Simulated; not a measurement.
# W2C: energies, forces and stress near the listed structure

Aim: see how energy, forces, stress and gap of W2C answer to moves of single atoms, further strains and shifts, distortions that keep the symmetry. Nothing is relaxed unless a step says so.

Computed with an electronic-structure code (DFT PBE, scalar-relativistic, plane waves, PAW, unless a step's input says otherwise).

### Step 1. Starting point

Symmetry: P-3m1, No. 164, trigonal system. The conventional cell has a = 3.070 Å, b = 3.070 Å, c = 4.678 Å, α = 90.00°, β = 90.00°, γ = 120.00°. Around W (site symmetry 3m) lie 3 C at 2.13 Å. C (site symmetry -3m) is surrounded by 6 W at 2.13 Å.

Coordinates:

```cif
data_structure
_symmetry_space_group_name_H-M 'P-3m1'
_symmetry_Int_Tables_number 164
_cell_length_a 3.0700
_cell_length_b 3.0700
_cell_length_c 4.6784
_cell_angle_alpha 90.000
_cell_angle_beta 90.000
_cell_angle_gamma 120.000
_cell_volume 38.19
loop_
_atom_site_label
_atom_site_type_symbol
_atom_site_symmetry_multiplicity
_atom_site_Wyckoff_symbol
_atom_site_fract_x
_atom_site_fract_y
_atom_site_fract_z
_atom_site_occupancy
W1 W 2 d 0.33333 0.66667 0.74633 1
C1 C 1 a 0.00000 0.00000 0.00000 1
```

The structure comes from the Materials Project (structure only).

### Step 2. A single atom displaced

What differs from the listed cell: atom 3 (C) moved by 0.09 Å.

input.yaml

```yaml
crystal:
  lattice:
    - [3.070045642, 0.0, 0.0]
    - [-1.535022821, 2.6587375167, 0.0]
    - [0.0, 0.0, 4.678428]
  atoms:
    - { symbol: W, position: [0.33333333, 0.66666667, 0.746331] }
    - { symbol: W, position: [0.66666667, 0.33333333, 0.253669] }
    - { symbol: C, position: [-0.0291267413, -0.0254331236, -0.0067223435] }
basis:
  ecutwfc: 420
kpoints:
  mp_grid: { grid: [15, 15, 8] }
hamiltonian:
  xc: pbe
scf:
  occupations: { method: gaussian, width: 0.1 }
output:
  forces: true
  stress: true
  eigenvalues: true
```

Run with:

```bash
$ dft run input.yaml --threads 1 --pin off --max-ram 1331MiB --backend cpu --events-out ev --progress --plain --runs-dir out
```

Standard output, shortened:

```text
Warning: RAYON_NUM_THREADS=1 ignored (pool sized by the plan → 1); use --threads N
[...]
Pseudopotentials: kind: paw
Pseudopotential: W, paw, valence charge 14, recommended cutoff 420 eV (normal), W.paw
Pseudopotential: C, paw, valence charge 4, recommended cutoff 420 eV (normal), C.paw
Functional definition: PBE
[...]
Crystal: 3 atoms, lattice volume = 38.187 Å³
Basis set: ecut = 420 eV, 735 PW (Γ), exchange–correlation on 48×48×64 points (8 copies of the dense FFT grid, shifted against one another)
Bands: 20, of which v1, the nominal top of the filled ones, is band 16 counted from 1 (15 counted from 0)
Symmetry: 1 space group operations
Space group: P1 (ITA 1), of the structure as read, at distance tolerance 3.4e-5 Å
k-points: 901 of 1800 (time reversal used)
[...]
SCF iter   1: F=—  HF=-21020.403151 eV  |F-HF|=—  |Δ(HF+E_count)|=         —  Δρ=5.55e-3  dr2=6.45e-3  ethr=1.77e-3  ⟨swp⟩=5.2  Hψ=83307  notcnv=0
[...]
SCF iter   6: F=-21020.403658 eV  HF=-21020.403658 eV  |F-HF|=1.91e-9  |Δ(HF+E_count)|=   4.79e-7  Δρ=5.81e-6  dr2=5.71e-9  ethr=3.13e-10  ⟨swp⟩=6.4  Hψ=75492  notcnv=0
[...]
SCF converged after 6 iterations
Free energy (F): -21020.403658 eV
[...]
E sigma→0 (E₀):  -21020.400015 eV
Entropy (-TS):   -0.007285 eV (-2.428 meV/atom)
Fermi energy:    21.333694 eV
[...]
--- Forces (eV/Å), atoms counted from 1 ---
  atom   1  W     -0.51372781    -0.56360464    -0.28816486
  atom   2  W     -0.31882804    -0.53043295    -0.22946775
  atom   3  C      0.83258087     1.09407031     0.51764978
[...]
--- Stress (GPa, compression-positive) ---
       -1.071750       0.447521       0.808511
        0.447521      -1.772212       0.135148
        0.808511       0.135148      -0.482513
  P = ⅓ Tr σ = -1.1088 GPa (-11.088 kbar)
--- Band table (eV; the first three rows and the last of 901) ---
  k-point 0: bands = ["-53.4120", "-53.3354", "-18.1147", "-17.5242", "-17.5184", "-17.3819", "-17.3807", "-17.2249", "6.7445", "12.9343", "15.9015", "15.9055", "17.3663", "19.8383", "19.9383", "19.9867", "20.2397", "20.2510", "21.9147", "21.9213"]
[...]
```

It took 90 s on 1 thread of an x86-64 CPU, shared host; peak memory 0.92 GiB.

### Step 3. A single atom displaced

Against the listed cell: atom 3 (C) moved by 0.38 Å.

Changes to input.yaml since step 2:

```diff
@@ -8,3 +8,3 @@
     - { symbol: W, position: [0.66666667, 0.33333333, 0.253669] }
-    - { symbol: C, position: [-0.0291267413, -0.0254331236, -0.0067223435] }
+    - { symbol: C, position: [0.1221480211, 0.0, 0.0] }
 basis:
```

Run with:

```bash
$ dft run input.yaml --threads 1 --pin off --max-ram 1331MiB --backend cpu --events-out ev --progress --plain --runs-dir out
```

Standard output, shortened:

```text
Warning: RAYON_NUM_THREADS=1 ignored (pool sized by the plan → 1); use --threads N
[...]
[... 4 set-up lines as earlier in the session ...]
[...]
Crystal: 3 atoms, lattice volume = 38.187 Å³
Basis set: ecut = 420 eV, 735 PW (Γ), exchange–correlation on 48×48×64 points (8 copies of the dense FFT grid, shifted against one another)
Bands: 20, of which v1, the nominal top of the filled ones, is band 16 counted from 1 (15 counted from 0)
Symmetry: 2 space group operations
Space group: C2 (ITA 5), of the structure as read, at distance tolerance 3.4e-5 Å
k-points: 488 of 1800 (time reversal used)
[...]
SCF iter   1: F=—  HF=-21019.306613 eV  |F-HF|=—  |Δ(HF+E_count)|=         —  Δρ=7.49e-3  dr2=2.04e-2  ethr=1.77e-3  ⟨swp⟩=5.1  Hψ=45433  notcnv=0
[...]
SCF iter   6: F=-21019.304491 eV  HF=-21019.304491 eV  |F-HF|=7.01e-9  |Δ(HF+E_count)|=   1.13e-7  Δρ=8.47e-6  dr2=1.88e-8  ethr=3.13e-10  ⟨swp⟩=5.2  Hψ=46561  notcnv=0
[...]
SCF converged after 6 iterations
Free energy (F): -21019.304491 eV
[...]
E sigma→0 (E₀):  -21019.300521 eV
Entropy (-TS):   -0.007939 eV (-2.646 meV/atom)
Fermi energy:    21.114905 eV
[...]
--- Forces (eV/Å), atoms counted from 1 ---
  atom   1  W      3.14259836    -1.60760913    -1.86096009
  atom   2  W      3.14259836     1.60760913     1.86096009
  atom   3  C     -6.28520309     0.00000000     0.00000000
[...]
--- Stress (GPa, compression-positive) ---
       12.165692       0.000000       0.000000
        0.000000       6.881889      13.706675
        0.000000      13.706677      18.868723
  P = ⅓ Tr σ = 12.6388 GPa (126.388 kbar)
--- Band table (eV; the first three rows and the last of 488) ---
  k-point 0: bands = ["-53.3736", "-53.2962", "-18.1692", "-17.5694", "-17.5407", "-17.3307", "-17.3270", "-17.2283", "6.8077", "12.8463", "15.7560", "15.7637", "17.4924", "19.1645", "19.5087", "20.0033", "20.0734", "20.1226", "22.1974", "22.3513"]
[...]
```

It took 51 s on 1 thread of an x86-64 CPU, shared host; peak memory 0.64 GiB.

### Step 4. A change within the space group

Against the listed cell: strain xx, yy, zz, yz, xz, xy = +3.2, +3.2, -2.8, +0.0, +0.0, +0.0 %; atoms moved by 0.15 Å root mean square, at most 0.18 Å.

input.yaml

```yaml
crystal:
  lattice:
    - [3.1681028998, 0.0, 0.0]
    - [-1.5840514499, 2.743657593, 0.0]
    - [0.0, 0.0, 4.5471513103]
  atoms:
    - { symbol: W, position: [0.33333333, 0.66666667, 0.7855988333] }
    - { symbol: W, position: [0.66666667, 0.33333333, 0.2144011667] }
    - { symbol: C, position: [0.0, 0.0, 0.0] }
basis:
  ecutwfc: 420
kpoints:
  mp_grid: { grid: [15, 15, 10] }
hamiltonian:
  xc: pbe
scf:
  occupations: { method: gaussian, width: 0.1 }
output:
  forces: true
  stress: true
  eigenvalues: true
```

Run with:

```bash
$ dft run input.yaml --threads 1 --pin off --max-ram 1331MiB --backend cpu --events-out ev --progress --plain --runs-dir out
```

Standard output, shortened:

```text
Warning: RAYON_NUM_THREADS=1 ignored (pool sized by the plan → 1); use --threads N
[...]
[... 4 set-up lines as earlier in the session ...]
[...]
Crystal: 3 atoms, lattice volume = 39.525 Å³
Basis set: ecut = 420 eV, 771 PW (Γ), exchange–correlation on 48×48×64 points (8 copies of the dense FFT grid, shifted against one another)
Bands: 20, of which v1, the nominal top of the filled ones, is band 16 counted from 1 (15 counted from 0)
Symmetry: 12 space group operations
Space group: P-3m1 (ITA 164), of the structure as read, at distance tolerance 3.4e-5 Å
k-points: 238 of 2250
[...]
SCF iter   1: F=—  HF=-21019.558650 eV  |F-HF|=—  |Δ(HF+E_count)|=         —  Δρ=7.09e-3  dr2=1.46e-2  ethr=1.77e-3  ⟨swp⟩=5.6  Hψ=22743  notcnv=0
[...]
SCF iter   6: F=-21019.556962 eV  HF=-21019.556962 eV  |F-HF|=1.94e-8  |Δ(HF+E_count)|=   3.14e-7  Δρ=1.16e-5  dr2=4.32e-8  ethr=3.13e-10  ⟨swp⟩=4.6  Hψ=22369  notcnv=0
[...]
SCF converged after 6 iterations
Free energy (F): -21019.556962 eV
[...]
E sigma→0 (E₀):  -21019.552755 eV
Entropy (-TS):   -0.008415 eV (-2.805 meV/atom)
Fermi energy:    20.345449 eV
[...]
--- Forces (eV/Å), atoms counted from 1 ---
  atom   1  W      0.00000000    -0.00000000    -4.75133518
  atom   2  W     -0.00000000     0.00000000     4.75133518
  atom   3  C     -0.00000000     0.00000000     0.00000000
[...]
--- Stress (GPa, compression-positive) ---
       11.946480       0.000000      -0.000000
        0.000000      11.946480       0.000000
       -0.000000       0.000000      13.830594
  P = ⅓ Tr σ = 12.5745 GPa (125.745 kbar)
--- Band table (eV; the first three rows and the last of 238) ---
  k-point 0: bands = ["-54.3404", "-54.1988", "-19.1169", "-18.6004", "-18.6004", "-18.3345", "-18.3345", "-18.0400", "5.8416", "11.8552", "13.4585", "13.4585", "16.6695", "17.7922", "17.7922", "20.0680", "20.0680", "20.8143", "22.3511", "22.3511"]
[...]
```

Wall time 15 s (1 thread of an x86-64 CPU, shared host); peak memory 0.45 GiB.

### Step 5. A change within the space group

Against the listed cell: strain xx, yy, zz, yz, xz, xy = +3.2, +3.2, +1.7, +0.0, +0.0, +0.0 %; atoms moved by 0.10 Å root mean square, at most 0.12 Å.

input.yaml

```yaml
crystal:
  lattice:
    - [3.1695151208, 0.0, 0.0]
    - [-1.5847575604, 2.7448806122, 0.0]
    - [0.0, 0.0, 4.7598326472]
  atoms:
    - { symbol: W, position: [0.33333333, 0.66666667, 0.7201524445] }
    - { symbol: W, position: [0.66666667, 0.33333333, 0.2798475555] }
    - { symbol: C, position: [0.0, 0.0, 0.0] }
basis:
  ecutwfc: 420
kpoints:
  mp_grid: { grid: [15, 15, 10] }
hamiltonian:
  xc: pbe
scf:
  occupations: { method: gaussian, width: 0.1 }
output:
  forces: true
  stress: true
  eigenvalues: true
```

Run with:

```bash
$ dft run input.yaml --threads 1 --pin off --max-ram 1331MiB --backend cpu --events-out ev --progress --plain --runs-dir out
```

Standard output, shortened:

```text
Warning: RAYON_NUM_THREADS=1 ignored (pool sized by the plan → 1); use --threads N
[...]
[... 4 set-up lines as earlier in the session ...]
[...]
Crystal: 3 atoms, lattice volume = 41.410 Å³
Basis set: ecut = 420 eV, 807 PW (Γ), exchange–correlation on 48×48×64 points (8 copies of the dense FFT grid, shifted against one another)
Bands: 20, of which v1, the nominal top of the filled ones, is band 16 counted from 1 (15 counted from 0)
[... 1 set-up line as earlier in the session ...]
Space group: P-3m1 (ITA 164), of the structure as read, at distance tolerance 3.5e-5 Å
k-points: 238 of 2250
[...]
SCF iter   1: F=—  HF=-21019.708954 eV  |F-HF|=—  |Δ(HF+E_count)|=         —  Δρ=5.07e-3  dr2=1.12e-2  ethr=1.77e-3  ⟨swp⟩=5.0  Hψ=47368  notcnv=0  defer=4
[...]
SCF iter   6: F=-21019.707788 eV  HF=-21019.707788 eV  |F-HF|=1.49e-9  |Δ(HF+E_count)|=   1.63e-8  Δρ=8.49e-6  dr2=1.78e-8  ethr=3.13e-10  ⟨swp⟩=6.9  Hψ=24990  notcnv=0
[...]
SCF converged after 6 iterations
Free energy (F): -21019.707788 eV
[...]
E sigma→0 (E₀):  -21019.703537 eV
Entropy (-TS):   -0.008502 eV (-2.834 meV/atom)
Fermi energy:    19.384568 eV
[...]
--- Forces (eV/Å), atoms counted from 1 ---
  atom   1  W      0.00000000     0.00000000     2.95910310
  atom   2  W      0.00000000    -0.00000000    -2.95910310
  atom   3  C      0.00000000    -0.00000000     0.00000000
[...]
--- Stress (GPa, compression-positive) ---
      -28.280420       0.000000      -0.000000
        0.000000     -28.280420      -0.000000
       -0.000000      -0.000000     -18.880948
  P = ⅓ Tr σ = -25.1473 GPa (-251.473 kbar)
--- Band table (eV; the first three rows and the last of 238) ---
[... band rows left out ...]
[...]
```

Wall time 20 s (1 thread of an x86-64 CPU, shared host); peak memory 0.52 GiB.

### Step 6. A distortion that keeps the symmetry

The change: strain xx, yy, zz, yz, xz, xy = +0.3, +0.3, +6.3, +0.0, +0.0, +0.0 %; atoms moved by 0.06 Å root mean square, at most 0.07 Å.

input.yaml

```yaml
crystal:
  lattice:
    - [3.0793785808, 0.0, 0.0]
    - [-1.5396892904, 2.6668200788, 0.0]
    - [0.0, 0.0, 4.9733561011]
  atoms:
    - { symbol: W, position: [0.33333333, 0.66666667, 0.7620381333] }
    - { symbol: W, position: [0.66666667, 0.33333333, 0.2379618667] }
    - { symbol: C, position: [0.0, 0.0, 0.0] }
basis:
  ecutwfc: 420
kpoints:
  mp_grid: { grid: [15, 15, 10] }
hamiltonian:
  xc: pbe
scf:
  occupations: { method: gaussian, width: 0.1 }
output:
  forces: true
  stress: true
  eigenvalues: true
  populations: true
```

Run with:

```bash
$ dft run input.yaml --threads 1 --pin off --max-ram 1331MiB --backend cpu --events-out ev --progress --plain --runs-dir out
```

Standard output, shortened:

```text
Warning: RAYON_NUM_THREADS=1 ignored (pool sized by the plan → 1); use --threads N
[...]
[... 4 set-up lines as earlier in the session ...]
[...]
Crystal: 3 atoms, lattice volume = 40.842 Å³
Basis set: ecut = 420 eV, 785 PW (Γ), exchange–correlation on 48×48×72 points (8 copies of the dense FFT grid, shifted against one another)
Bands: 20, of which v1, the nominal top of the filled ones, is band 16 counted from 1 (15 counted from 0)
[... 2 set-up lines as earlier in the session ...]
k-points: 238 of 2250
[...]
SCF iter   1: F=—  HF=-21020.144672 eV  |F-HF|=—  |Δ(HF+E_count)|=         —  Δρ=5.41e-3  dr2=5.45e-3  ethr=1.77e-3  ⟨swp⟩=5.4  Hψ=22074  notcnv=0
[...]
Free energy (F): -21020.145631 eV
[...]
E sigma→0 (E₀):  -21020.141603 eV
Entropy (-TS):   -0.008056 eV (-2.685 meV/atom)
Fermi energy:    19.731234 eV
[...]
--- Forces (eV/Å), atoms counted from 1 ---
  atom   1  W      0.00000000     0.00000000    -1.20135860
  atom   2  W      0.00000000    -0.00000000     1.20135860
  atom   3  C      0.00000000    -0.00000000     0.00000000
[...]
--- Stress (GPa, compression-positive) ---
       -9.818938      -0.000000       0.000000
       -0.000000      -9.818938       0.000000
        0.000000       0.000000     -23.129131
  P = ⅓ Tr σ = -14.2557 GPa (-142.557 kbar)
--- Band table (eV; the first three rows and the last of 238) ---
  k-point 0: bands = ["-55.0987", "-55.0502", "-19.6733", "-19.1658", "-19.1658", "-19.0805", "-19.0805", "-19.0151", "5.3334", "11.4267", "14.2872", "14.2872", "15.6936", "17.9532", "18.2549", "18.2549", "19.1272", "19.1272", "20.6298", "20.6298"]
[...]
--- Löwdin populations: 3 sites ---
  site symbol       q [e]
     0      W     13.5295
     1      W     13.5295
     2      C      4.7198
  spilling = 0.006910 (of n_electrons = 32.000000)
```

Run time: 20 s. Hardware: 1 thread of an x86-64 CPU, shared host; peak memory 0.45 GiB.

Site by site:

| atom | Löwdin electrons |
| --- | --- |
| W1 | 13.53 |
| W2 | 13.53 |
| C3 | 4.72 |

The Löwdin counts miss 0.22 of the 32 electrons, which the atomic orbitals do not span, so they are no charges.

### Step 7. A distortion that keeps the symmetry

Against the listed cell: strain xx, yy, zz, yz, xz, xy = -0.8, -0.8, +8.2, +0.0, +0.0, +0.0 %; atoms moved by 0.03 Å root mean square, at most 0.04 Å.

input.yaml

```yaml
crystal:
  lattice:
    - [3.04434936, 0.0, 0.0]
    - [-1.52217468, 2.6364838837, 0.0]
    - [0.0, 0.0, 5.0603280776]
  atoms:
    - { symbol: W, position: [0.33333333, 0.66666667, 0.7384774333] }
    - { symbol: W, position: [0.66666667, 0.33333333, 0.2615225667] }
    - { symbol: C, position: [0.0, 0.0, 0.0] }
basis:
  ecutwfc: 420
kpoints:
  mp_grid: { grid: [15, 15, 10] }
hamiltonian:
  xc: pbe
scf:
  occupations: { method: gaussian, width: 0.1 }
output:
  forces: true
  stress: true
  eigenvalues: true
  populations: true
```

Run with:

```bash
$ dft run input.yaml --threads 1 --pin off --max-ram 1331MiB --backend cpu --events-out ev --progress --plain --runs-dir out
```

Standard output, shortened:

```text
Warning: RAYON_NUM_THREADS=1 ignored (pool sized by the plan → 1); use --threads N
[...]
[... 4 set-up lines as earlier in the session ...]
[...]
Crystal: 3 atoms, lattice volume = 40.616 Å³
Basis set: ecut = 420 eV, 785 PW (Γ), exchange–correlation on 48×48×72 points (8 copies of the dense FFT grid, shifted against one another)
Bands: 20, of which v1, the nominal top of the filled ones, is band 16 counted from 1 (15 counted from 0)
[... 2 set-up lines as earlier in the session ...]
k-points: 238 of 2250
[...]
SCF iter   1: F=—  HF=-21020.129450 eV  |F-HF|=—  |Δ(HF+E_count)|=         —  Δρ=4.64e-3  dr2=4.30e-3  ethr=1.77e-3  ⟨swp⟩=5.2  Hψ=21404  notcnv=0
[...]
Free energy (F): -21020.130564 eV
[...]
E sigma→0 (E₀):  -21020.126203 eV
Entropy (-TS):   -0.008722 eV (-2.907 meV/atom)
Fermi energy:    19.775431 eV
[...]
--- Forces (eV/Å), atoms counted from 1 ---
  atom   1  W     -0.00000000    -0.00000000     0.87319475
  atom   2  W     -0.00000000     0.00000000    -0.87319475
  atom   3  C     -0.00000000    -0.00000000     0.00000000
[...]
--- Stress (GPa, compression-positive) ---
      -17.326490       0.000000       0.000000
       -0.000000     -17.326490      -0.000000
        0.000000      -0.000000     -31.289159
  P = ⅓ Tr σ = -21.9807 GPa (-219.807 kbar)
--- Band table (eV; the first three rows and the last of 238) ---
  k-point 0: bands = ["-54.9596", "-54.9183", "-19.4816", "-18.9705", "-18.9705", "-18.8972", "-18.8972", "-18.8887", "5.7416", "11.8925", "15.2793", "15.5710", "15.5710", "17.9610", "18.5991", "18.5991", "19.5305", "19.5305", "20.2340", "20.2340"]
[...]
--- Löwdin populations: 3 sites ---
  site symbol       q [e]
     0      W     13.5152
     1      W     13.5152
     2      C      4.7563
  spilling = 0.006665 (of n_electrons = 32.000000)
```

Wall time 18 s (1 thread of an x86-64 CPU, shared host); peak memory 0.44 GiB.

By site:

| atom | Löwdin electrons |
| --- | --- |
| W1 | 13.52 |
| W2 | 13.52 |
| C3 | 4.76 |

The Löwdin counts miss 0.21 of the 32 electrons, which the atomic orbitals do not span, so they are no charges.

### Step 8. A distortion that keeps the symmetry

The change: strain xx, yy, zz, yz, xz, xy = -5.3, -5.3, +3.7, +0.0, +0.0, +0.0 %; atoms moved by 0.25 Å root mean square, at most 0.31 Å.

input.yaml

```yaml
crystal:
  lattice:
    - [2.908745444, 0.0, 0.0]
    - [-1.454372722, 2.5190474476, 0.0]
    - [0.0, 0.0, 4.8536819129]
  atoms:
    - { symbol: W, position: [0.33333333, 0.66666667, 0.8117773888] }
    - { symbol: W, position: [0.66666667, 0.33333333, 0.1882226112] }
    - { symbol: C, position: [0.0, 0.0, 0.0] }
basis:
  ecutwfc: 420
kpoints:
  mp_grid: { grid: [15, 15, 10] }
hamiltonian:
  xc: pbe
scf:
  occupations: { method: gaussian, width: 0.1 }
output:
  forces: true
  stress: true
  eigenvalues: true
```

Run with:

```bash
$ dft run input.yaml --threads 1 --pin off --max-ram 1331MiB --backend cpu --events-out ev --progress --plain --runs-dir out
```

Standard output, shortened:

```text
Warning: RAYON_NUM_THREADS=1 ignored (pool sized by the plan → 1); use --threads N
[...]
[... 4 set-up lines as earlier in the session ...]
[...]
Crystal: 3 atoms, lattice volume = 35.564 Å³
Basis set: ecut = 420 eV, 701 PW (Γ), exchange–correlation on 40×40×72 points (8 copies of the dense FFT grid, shifted against one another)
Bands: 20, of which v1, the nominal top of the filled ones, is band 16 counted from 1 (15 counted from 0)
[... 1 set-up line as earlier in the session ...]
Space group: P-3m1 (ITA 164), of the structure as read, at distance tolerance 3.3e-5 Å
k-points: 238 of 2250
[...]
SCF iter   1: F=—  HF=-21015.547661 eV  |F-HF|=—  |Δ(HF+E_count)|=         —  Δρ=1.99e-2  dr2=1.32e-1  ethr=1.77e-3  ⟨swp⟩=5.9  Hψ=23846  notcnv=0
[...]
SCF iter   7: F=-21015.507534 eV  HF=-21015.507534 eV  |F-HF|=3.02e-10  |Δ(HF+E_count)|=   1.60e-8  Δρ=3.31e-6  dr2=3.18e-9  ethr=3.13e-10  ⟨swp⟩=7.8  Hψ=22808  notcnv=0
[...]
SCF converged after 7 iterations
Free energy (F): -21015.507534 eV
[...]
E sigma→0 (E₀):  -21015.503769 eV
Entropy (-TS):   -0.007531 eV (-2.510 meV/atom)
Fermi energy:    22.778895 eV
[...]
--- Forces (eV/Å), atoms counted from 1 ---
  atom   1  W      0.00000000    -0.00000000   -15.26805808
  atom   2  W     -0.00000000     0.00000000    15.26805808
  atom   3  C     -0.00000000    -0.00000000     0.00000000
[...]
--- Stress (GPa, compression-positive) ---
      123.556639       0.000000      -0.000000
        0.000000     123.556639       0.000000
       -0.000000       0.000000      93.958216
  P = ⅓ Tr σ = 113.6905 GPa (1136.905 kbar)
--- Band table (eV; the first three rows and the last of 238) ---
  k-point 0: bands = ["-51.8469", "-51.5088", "-17.1969", "-16.0966", "-16.0966", "-15.6644", "-15.6644", "-15.3077", "7.2525", "12.1794", "14.0417", "14.0417", "18.6799", "19.3297", "19.3297", "22.9832", "23.1128", "23.1128", "25.3835", "25.8507"]
[...]
```

Run time: 14 s. Hardware: 1 thread of an x86-64 CPU, shared host; peak memory 0.43 GiB.

### Step 9. Results

```
step                                  case  energy (meV/atom)  pressure (GPa)  largest force (eV/Å)  gap on the mesh (eV)
   2               a single atom displaced               +0.0            -1.1                  1.47                  0.00
   3               a single atom displaced             +366.5            12.6                  6.29                  0.00
   4       a change within the space group            +282.4*            12.6                  4.75                  0.00
   5       a change within the space group            +232.2*           -25.1                  2.96                  0.00
   6  a distortion that keeps the symmetry             +86.1*           -14.3                  1.20                  0.00
   7  a distortion that keeps the symmetry             +91.3*           -22.0                  0.87                  0.00
   8  a distortion that keeps the symmetry           +1632.1*           113.7                 15.27                  0.00
```

Energies are counted from step 2, with the smearing taken to zero; a star marks another k mesh, which can shift energies by itself, so starred rows don't rank against the others. A gap of 0.00 means none on the mesh at this level.

What this shows: Among the distorted cells of the listed formula and level the largest force, 15.27 eV/Å, comes in step 8, shared by 2 atoms. The distorted cells of the listed formula and level show no gap on the mesh. The runs treat W without spin-orbit coupling. Where forces pass 15 eV/Å atoms stand far too close, the PAW spheres overlap strongly and those numbers are rough.
